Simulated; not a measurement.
The following input was run with an electronic-structure code.

```yaml
crystal:
  lattice:
    - [2.2109409138, -1.4741585794, -0.0351760315]
    - [2.2109409138, 1.4741585794, -0.0351760315]
    - [-0.4937879214, 0.0, 4.4200523363]
  atoms:
    - { symbol: V, position: [0.7708385889, 0.7708385889, 0.7319628426] }
    - { symbol: V, position: [0.2291614111, 0.2291614111, 0.2680371574] }
    - { symbol: H, position: [0.5, 0.5, 0.0] }
basis:
  ecutwfc: 420
kpoints:
  mp_grid: { grid: [18, 18, 10] }
hamiltonian:
  xc: pbesol
scf:
  occupations: { method: gaussian, width: 0.1 }
output:
  forces: true
  stress: true
  eigenvalues: true
  write_density: true
  write_potential: true
  elf: true
  volumetric_format: npy
relax:
  adjacent_minimum: "off"
  f_tol: 0.01
  max_steps: 30
  cell: { stress_tol: 0.1, fix: [volume] }
```

Command:
```bash
dft run input.yaml --threads 1 --pin off --max-ram 2560MiB --backend cpu --events-out ev --progress --plain --runs-dir out
```

Method: DFT PBEsol, scalar-relativistic, plane waves, PAW.

From the run's log, abridged:

```
Pseudopotentials: kind: paw
Pseudopotential: V, paw, valence charge 13, recommended cutoff 420 eV (normal)
Pseudopotential: H, paw, valence charge 1, recommended cutoff 420 eV (normal)
Functional definition: PBEsol
Crystal: 3 atoms, lattice volume = 28.761 Å³
Basis set: ecut = 420 eV, 565 PW (Γ), exchange–correlation on 36×36×60 points (8 copies of the dense FFT grid, shifted against one another)
Bands: 18, of which v1, the nominal top of the filled ones, is band 14 counted from 1 (13 counted from 0)
Symmetry: 4 space group operations
Space group: C2/m (ITA 12), of the structure as read, at distance tolerance 3.1e-5 Å
k-points: 866 of 3240
Initial density: superposition of atomic densities (neutral atoms: chi_scale 0, normalization atom), corrected by the library's trained network
Initial wavefunctions: pseudopotential atomic-orbital guess
Functional: x = pbesol(κ = 0.804, μ = 0.12345679), c = pbesol(β = 0.046)
SCF iter   1: F=—  HF=-5786.779868 eV  |F-HF|=—  |Δ(HF+E_count)|=         —  Δρ=9.70e-3  dr2=1.81e-2  ethr=1.77e-3  ⟨swp⟩=3.7  Hψ=55223  notcnv=0
SCF iter   2: F=—  HF=-5786.775651 eV  |F-HF|=—  |Δ(HF+E_count)|=   4.22e-3  Δρ=3.88e-3  dr2=3.06e-3  ethr=6.70e-5  ⟨swp⟩=2.8  Hψ=31684  notcnv=0  defer=136
SCF iter   3: F=—  HF=-5786.774990 eV  |F-HF|=—  |Δ(HF+E_count)|=   6.61e-4  Δρ=7.73e-4  dr2=2.61e-4  ethr=1.13e-5  ⟨swp⟩=2.0  Hψ=20248  notcnv=0  defer=136
SCF iter   4: F=—  HF=-5786.774959 eV  |F-HF|=—  |Δ(HF+E_count)|=   3.07e-5  Δρ=3.59e-4  dr2=1.05e-4  ethr=9.68e-7  ⟨swp⟩=2.0  Hψ=22516  notcnv=0  defer=136
SCF iter   5: F=—  HF=-5786.774940 eV  |F-HF|=—  |Δ(HF+E_count)|=   1.89e-5  Δρ=1.65e-4  dr2=1.63e-5  ethr=3.89e-7  ⟨swp⟩=2.0  Hψ=19665  notcnv=0  defer=136
SCF iter   6: F=—  HF=-5786.774957 eV  |F-HF|=—  |Δ(HF+E_count)|=   1.70e-5  Δρ=4.48e-5  dr2=9.87e-7  ethr=6.02e-8  ⟨swp⟩=2.0  Hψ=19550  notcnv=0  defer=136
SCF iter   7: F=-5786.774957 eV  HF=-5786.774957 eV  |F-HF|=1.41e-8  |Δ(HF+E_count)|=   1.23e-7  Δρ=6.52e-6  dr2=1.75e-8  ethr=3.70e-10  ⟨swp⟩=5.5  Hψ=80491  notcnv=0
SCF 1 converged in 7 iterations: F = -5786.774957 eV  dr2 = 1.75e-8
relax step   1: F+E_penalty+E_count = -5786.77495724 eV  Δ(F+E_penalty+E_count) = +0.000e0 eV  max|allowed force component| = 2.355e-2 eV/Å  Δτ_max = 0.0000 Å  P = -5.760 GPa  Ω = 28.761 Å³  fix = [volume]  reactions: volume -5.760 GPa (7 SCF iters, dr2 threshold 1.00e-7 eV, accepted)
Initial density: handed on by an earlier stage of this run
Initial wavefunctions: those handed on with the density
SCF iter   1: F=—  HF=-5786.775094 eV  |F-HF|=—  |Δ(HF+E_count)|=         —  Δρ=4.95e-4  dr2=9.71e-5  ethr=3.65e-7  ⟨swp⟩=2.0  Hψ=83102  notcnv=0
SCF iter   2: F=—  HF=-5786.775097 eV  |F-HF|=—  |Δ(HF+E_count)|=   2.59e-6  Δρ=2.33e-4  dr2=2.28e-5  ethr=3.60e-7  ⟨swp⟩=2.0  Hψ=20479  notcnv=0
SCF iter   3: F=—  HF=-5786.775091 eV  |F-HF|=—  |Δ(HF+E_count)|=   6.06e-6  Δρ=1.19e-4  dr2=1.70e-6  ethr=8.46e-8  ⟨swp⟩=2.0  Hψ=21098  notcnv=0
SCF iter   4: F=-5786.775091 eV  HF=-5786.775091 eV  |F-HF|=1.30e-8  |Δ(HF+E_count)|=   1.80e-7  Δρ=3.17e-5  dr2=7.07e-8  ethr=6.29e-9  ⟨swp⟩=2.2  Hψ=19612  notcnv=0
SCF iter   5: F=-5786.775091 eV  HF=-5786.775091 eV  |F-HF|=1.92e-10  |Δ(HF+E_count)|=   1.62e-8  Δρ=3.85e-6  dr2=1.11e-9  ethr=2.62e-10  ⟨swp⟩=1.7  Hψ=20862  notcnv=0
SCF iter   6: F=-5786.775091 eV  HF=-5786.775091 eV  |F-HF|=4.00e-11  |Δ(HF+E_count)|=  4.44e-10  Δρ=6.54e-7  dr2=6.55e-11  ethr=4.11e-12  ⟨swp⟩=3.3  Hψ=68385  notcnv=0
SCF 2 converged in 6 iterations: F = -5786.775091 eV  dr2 = 6.55e-11
relax step   2: F+E_penalty+E_count = -5786.77509080 eV  Δ(F+E_penalty+E_count) = -1.336e-4 eV  max|allowed force component| = 4.930e-3 eV/Å  Δτ_max = 0.0020 Å  P = -5.716 GPa  Ω = 28.761 Å³  fix = [volume]  reactions: volume -5.716 GPa (6 SCF iters, dr2 threshold 2.47e-7 eV, accepted)
SCF iter   1: F=—  HF=-5786.775090 eV  |F-HF|=—  |Δ(HF+E_count)|=         —  Δρ=2.05e-4  dr2=8.27e-6  ethr=2.86e-8  ⟨swp⟩=2.3  Hψ=89045  notcnv=0
SCF iter   2: F=—  HF=-5786.775111 eV  |F-HF|=—  |Δ(HF+E_count)|=   2.10e-5  Δρ=8.15e-5  dr2=1.31e-6  ethr=2.86e-8  ⟨swp⟩=2.0  Hψ=20352  notcnv=0
SCF iter   3: F=—  HF=-5786.775111 eV  |F-HF|=—  |Δ(HF+E_count)|=   2.20e-7  Δρ=3.88e-5  dr2=3.98e-7  ethr=4.87e-9  ⟨swp⟩=2.0  Hψ=22535  notcnv=0
SCF iter   4: F=-5786.775111 eV  HF=-5786.775111 eV  |F-HF|=3.46e-11  |Δ(HF+E_count)|=   8.34e-8  Δρ=1.10e-5  dr2=8.42e-9  ethr=1.47e-9  ⟨swp⟩=2.0  Hψ=20262  notcnv=0
SCF iter   5: F=-5786.775111 eV  HF=-5786.775111 eV  |F-HF|=1.00e-11  |Δ(HF+E_count)|=  6.67e-10  Δρ=9.45e-7  dr2=9.47e-11  ethr=3.12e-11  ⟨swp⟩=2.1  Hψ=23709  notcnv=0
SCF iter   6: F=-5786.775111 eV  HF=-5786.775111 eV  |F-HF|=1.00e-11  |Δ(HF+E_count)|=  1.09e-11  Δρ=2.50e-7  dr2=1.18e-11  ethr=1.00e-12  ⟨swp⟩=3.3  Hψ=62399  notcnv=0
SCF 3 converged in 6 iterations: F = -5786.775111 eV  dr2 = 1.18e-11
relax step   3: F+E_penalty+E_count = -5786.77511073 eV  Δ(F+E_penalty+E_count) = -1.993e-5 eV  max|allowed force component| = 2.319e-3 eV/Å  Δτ_max = 0.0005 Å  P = -5.703 GPa  Ω = 28.761 Å³  fix = [volume]  reactions: volume -5.703 GPa (6 SCF iters, accepted)
Initial wavefunctions: pseudopotential atomic-orbital guess (no wavefunctions were taken with the density)
SCF iter   1: F=—  HF=-5786.775087 eV  |F-HF|=—  |Δ(HF+E_count)|=         —  Δρ=4.53e-6  dr2=6.24e-10  ethr=4.25e-10  ⟨swp⟩=3.0  Hψ=106461  notcnv=0
SCF iter   2: F=—  HF=-5786.775110 eV  |F-HF|=—  |Δ(HF+E_count)|=   2.31e-5  Δρ=2.30e-6  dr2=1.73e-10  ethr=2.31e-12  ⟨swp⟩=2.0  Hψ=27412  notcnv=0
SCF iter   3: F=-5786.775110 eV  HF=-5786.775110 eV  |F-HF|=5.55e-11  |Δ(HF+E_count)|=  4.42e-10  Δρ=7.77e-7  dr2=2.04e-11  ethr=1.00e-12  ⟨swp⟩=2.0  Hψ=16450  notcnv=0
SCF iter   4: F=-5786.775110 eV  HF=-5786.775110 eV  |F-HF|=4.55e-12  |Δ(HF+E_count)|=  6.09e-11  Δρ=1.15e-7  dr2=6.42e-12  ethr=1.00e-12  ⟨swp⟩=1.0  Hψ=15588  notcnv=0
SCF iter   5: F=-5786.775110 eV  HF=-5786.775110 eV  |F-HF|=9.09e-13  |Δ(HF+E_count)|=  1.82e-12  Δρ=5.42e-8  dr2=6.18e-13  ethr=1.00e-12  ⟨swp⟩=1.0  Hψ=15588  notcnv=0
SCF iter   6: F=-5786.775110 eV  HF=-5786.775110 eV  |F-HF|=1.82e-12  |Δ(HF+E_count)|=  9.09e-13  Δρ=1.45e-8  dr2=3.52e-14  ethr=1.00e-12  ⟨swp⟩=1.0  Hψ=15588  notcnv=0
SCF iter   7: F=-5786.775110 eV  HF=-5786.775110 eV  |F-HF|=0.00e0  |Δ(HF+E_count)|=  1.82e-12  Δρ=5.75e-9  dr2=4.02e-15  ethr=1.00e-12  ⟨swp⟩=2.0  Hψ=43582  notcnv=0
SCF 4 converged in 7 iterations: F = -5786.775110 eV  dr2 = 4.02e-15
SCF converged after 7 iterations
Free energy (F): -5786.775110 eV
Harris-Foulkes:  -5786.775110 eV  (|F-HF|=0.00e0)
Internal energy: -5786.763693 eV  (E = F + TS)
E sigma→0 (E₀):  -5786.769402 eV
Entropy (-TS):   -0.011417 eV (-3.806 meV/atom)
Fermi energy:    16.009265 eV
--- Per-component energies (eV) ---
  E_band       = -298.929390
  E_kinetic    = 687.692058
  E_local      = -1839.276480  (includes V_loc(G=0)·N_el)
  E_nonlocal   = -87.285936
  E_hartree    = 838.823985
  E_xc         = -268.843260
  E_vxc        = -342.638952  (∫ρ·V_xc dr)
  E_paw        = -2173.142368  (= ΣΔE_a)
  E_vpaw       = -395.067367  (= ΣTr[D̂ρ^β])
  E_aug_tail   = -0.000683  (compensation charges beyond the density's cutoff)
  E_ewald      = -2945.030368
  E_core_change = 0.299358  (= ΣΔE_core)
  E_smearing   = -0.011417  (= −TS)
--- Forces (eV/Å), atoms counted from 1 ---
  atom   1  V     -0.00125890     0.00000000    -0.00231313
  atom   2  V      0.00125890     0.00000000     0.00231313
  atom   3  H      0.00000000     0.00000000     0.00000000
--- Stress (GPa, compression-positive) ---
       -5.637517       0.000000      -0.021417
        0.000000      -5.715677       0.000000
       -0.021417       0.000000      -5.758807
  P = ⅓ Tr σ = -5.7040 GPa (-57.040 kbar)
--- Band table (eV; the first three rows and the last of 866) ---
  k-point 0: bands = ["-47.6497", "-47.4732", "-21.9648", "-21.3525", "-21.1574", "-21.1467", "-21.1300", "-21.1132", "6.7723", "12.5703", "14.5262", "15.0059", "16.0407", "16.1798", "16.6703", "17.3404", "17.6007", "18.2049"]
  k-point 1: bands = ["-47.6464", "-47.4766", "-21.9474", "-21.3489", "-21.1687", "-21.1475", "-21.1369", "-21.1169", "6.8371", "12.4681", "14.4969", "15.0293", "16.0668", "16.1822", "16.6646", "17.3591", "17.5798", "18.1707"]
  k-point 2: bands = ["-47.6373", "-47.4860", "-21.8974", "-21.3389", "-21.2167", "-21.1533", "-21.1370", "-21.1273", "7.0186", "12.1696", "14.4630", "15.0991", "16.0964", "16.1850", "16.6952", "17.3815", "17.5445", "18.0808"]
  k-point 865: bands = ["-47.4684", "-47.3893", "-21.8669", "-21.7674", "-21.5752", "-21.5391", "-21.3895", "-21.2890", "9.7848", "13.4257", "13.9424", "14.1318", "16.3003", "16.4955", "16.9931", "17.2031", "19.3098", "19.5660"]
--- Relaxed structure (3 steps of the walk, 3 accepted, 1 SCFs on fresh bases) ---
  F+E_penalty+E_count = -5786.77511046 eV   max|allowed force component| = 2.313e-3 eV/Å   (the final SCF, on the basis selected at the relaxed cell)
  cell:  # Å, volume = 28.7611 Å³
    - [2.21118504, -1.47444043, -0.03179316]
    - [2.21118504, 1.47444043, -0.03179316]
    - [-0.48711423, 0.0, 4.41786956]
  atoms:
    - { symbol: V, position: [0.77042052, 0.77042052, 0.73155009] }
    - { symbol: V, position: [0.22957947, 0.22957947, 0.26844990] }
    - { symbol: H, position: [0.5, 0.5, 0.0] }
```

The relaxation met its thresholds.

The run took 110 s on 1 thread of Arm Neoverse V1, with other jobs on the host, peak memory 0.67 GiB.